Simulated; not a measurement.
Crystal: Sb2Ru.

```
CELL_PARAMETERS angstrom
5.95140 0.00000 0.00000
0.00000 6.67430 0.00000
0.00000 0.00000 3.17900
ATOMIC_POSITIONS crystal
Sb 0.31880 0.85900 0.50000
Sb 0.68120 0.14100 0.50000
Sb 0.81880 0.64100 0.00000
Sb 0.18120 0.35900 0.00000
Ru 0.50000 0.50000 0.50000
Ru 0.00000 0.00000 0.00000
```

```yaml
Program: an electronic-structure code
Task: relaxation of cell and atoms
Functional: BLYP
Potentials_or_basis: built-in PAW
Cutoff: "420 eV (not typed: the program's choice for these potentials)"
k_mesh: 5 × 4 × 8
Occupations: fermi-dirac, width 0.05 eV
Spin: no spin polarisation
```

At the start: volume 21.05 Å³/atom.

Q: Where does the relaxation end?

A: It ends after 6 steps and the volume is 23.34 Å³/atom (+10.9 %); space group Pnnm (No. 58, to 0.05 Å).

Step by step:
| step | energy change (eV) | largest force (eV/Å) | volume (Å³) |
| --- | --- | --- | --- |
| 1 | 0.0000 | 0.1083 | 126.27 |
| 2 | -0.4454 | 0.1241 | 142.82 |
| 3 | -0.4695 | 0.0053 | 140.57 |
| 4 | -0.4714 | 0.0215 | 140.09 |
| 5 | -0.4716 | 0.0025 | 140.03 |
| 6 | -0.4757 | 0.0026 | 140.03 |

Final structure:
```
Sb Ru
1.0
     6.10552    0.00000    0.00000
     0.00000    6.87923    0.00000
     0.00000    0.00000    3.33405
Sb Ru
4 2
Direct
  0.31595 0.85918 0.50000
  0.68405 0.14082 0.50000
  0.81595 0.64082 0.00000
  0.18405 0.35918 0.00000
  0.50000 0.50000 0.50000
  0.00000 0.00000 0.00000
```

Caveat: the plane-wave basis is chosen anew once the cell has moved, so the energies of steps on either side of that aren't comparable; the PAW data sets come from PBE, with cores solved anew for the run's functional, which leaves a small shift of forces and pressure.

The BLYP cell relaxation behind this (6 atoms in its input) took 86 s (wall time) on 2 threads of Arm Neoverse V1, with a peak memory of 0.57 GiB. Command: `dft run input.yaml --threads 2 --pin off --max-ram 5632MiB --backend cpu --events-out ev --progress --plain --runs-dir out`. The host was shared with other jobs. The program was a development build.
